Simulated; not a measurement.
A 12-atom cell of MgO2 (Pa-3) from a materials database: a relaxation of cell and atoms (r2SCAN). The starting cell comes from a relaxation with PBE.

```yaml
crystal:
  lattice:
    - [4.8949358351, 0.0, 0.0]
    - [0.0, 4.8949358351, 0.0]
    - [0.0, 0.0, 4.8949358351]
  atoms:
    - { symbol: Mg, position: [0.0, 0.5, 0.5] }
    - { symbol: Mg, position: [0.5, 0.5, 0.0] }
    - { symbol: Mg, position: [0.5, 0.0, 0.5] }
    - { symbol: Mg, position: [0.0, 0.0, 0.0] }
    - { symbol: O, position: [0.4114909349, 0.0885090651, 0.9114909349] }
    - { symbol: O, position: [0.0885090651, 0.9114909349, 0.4114909349] }
    - { symbol: O, position: [0.9114909349, 0.4114909349, 0.0885090651] }
    - { symbol: O, position: [0.5885090651, 0.5885090651, 0.5885090651] }
    - { symbol: O, position: [0.4114909349, 0.4114909349, 0.4114909349] }
    - { symbol: O, position: [0.0885090651, 0.5885090651, 0.9114909349] }
    - { symbol: O, position: [0.9114909349, 0.0885090651, 0.5885090651] }
    - { symbol: O, position: [0.5885090651, 0.9114909349, 0.0885090651] }
kpoints:
  mp_grid: { grid: [6, 6, 6] }
hamiltonian:
  xc: r2scan
scf:
  occupations: { method: fermi_dirac, width: 0.02 }
relax:
  f_tol: 0.005
  cell: {}
```

In the abridged output below, numbers in square brackets stand for lines, or ends of lines, that were taken out.
```
Functional definition: r2SCAN
Crystal: 12 atoms, lattice volume = 117.285 Å³
Basis set: ecut = 500 eV, 2945 PW (Γ)
Bands: 56, of which v1, the nominal top of the filled ones, is band 44 counted from 1 (43 counted from 0)
Symmetry: 24 space group operations
Space group: Pa-3 (ITA 205)
k-points: 24 of 216
preconditioner: auto → Resta (q_TF=auto, 2.601 Å⁻¹)  ε∞=3.3  [insulator: Δε(μ)=4.508 eV  σ=0.020 eV  ℏωp=25.7 eV]
relax step 1: F+E_penalty+E_count = -12255.86364482 eV  max|allowed force component| = 7.404e-2 eV/Å  Δτ_max = 0.0000 Å  P = -5.138 GPa  Ω = 117.285 Å³
--- Relaxed structure (4 steps of the walk, 4 accepted, 1 SCFs on fresh bases) ---
[1]
```

Q: What stood in the gaps? They hold the relaxed structure.

A:
```
[1]
  F+E_penalty+E_count = -12255.93358299 eV   max|allowed force component| = 2.162e-4 eV/Å
  cell:  # Å, volume = 112.9579 Å³
    - [4.833988, 0.000000, 0.000000]
    - [0.000000, 4.833988, 0.000000]
    - [0.000000, 0.000000, 4.833988]
  atoms:
    - { symbol: Mg, position: [0.000000, 0.500000, 0.500000] }
    - { symbol: Mg, position: [0.500000, 0.500000, 0.000000] }
    - { symbol: Mg, position: [0.500000, 0.000000, 0.500000] }
    - { symbol: Mg, position: [0.000000, 0.000000, 0.000000] }
    - { symbol: O, position: [0.411160, 0.088840, 0.911160] }
    - { symbol: O, position: [0.088840, 0.911160, 0.411160] }
    - { symbol: O, position: [0.911160, 0.411160, 0.088840] }
    - { symbol: O, position: [0.588840, 0.588840, 0.588840] }
    - { symbol: O, position: [0.411160, 0.411160, 0.411160] }
    - { symbol: O, position: [0.088840, 0.588840, 0.911160] }
    - { symbol: O, position: [0.911160, 0.088840, 0.588840] }
    - { symbol: O, position: [0.588840, 0.911160, 0.088840] }
```
The trailing digits, and the zero of the energies, depend on the potentials and thresholds.

In 4 steps the volume changed by -3.7 %; between the first SCF and the last, each on a basis chosen for its cell, the energy fell by 5.8 meV an atom. Final cell: space group Pa-3 (No. 205), cubic; conventional cell a = 4.834 Å, 9.41 Å³ an atom. Mg has 6 O at 2.08 Å; O has 1 O at 1.49 Å and 3 Mg at 2.08 Å.

Q: It took 5.5 s on 1 × NVIDIA H100 80GB HBM3 with 2 threads of AMD EPYC 7R13 Processor (Zen 3) (shared host), load about 1.6 per core. What peak of host memory did it reach?

A: About 1.3 GiB.

No spin polarisation and no zero-point or thermal motion.
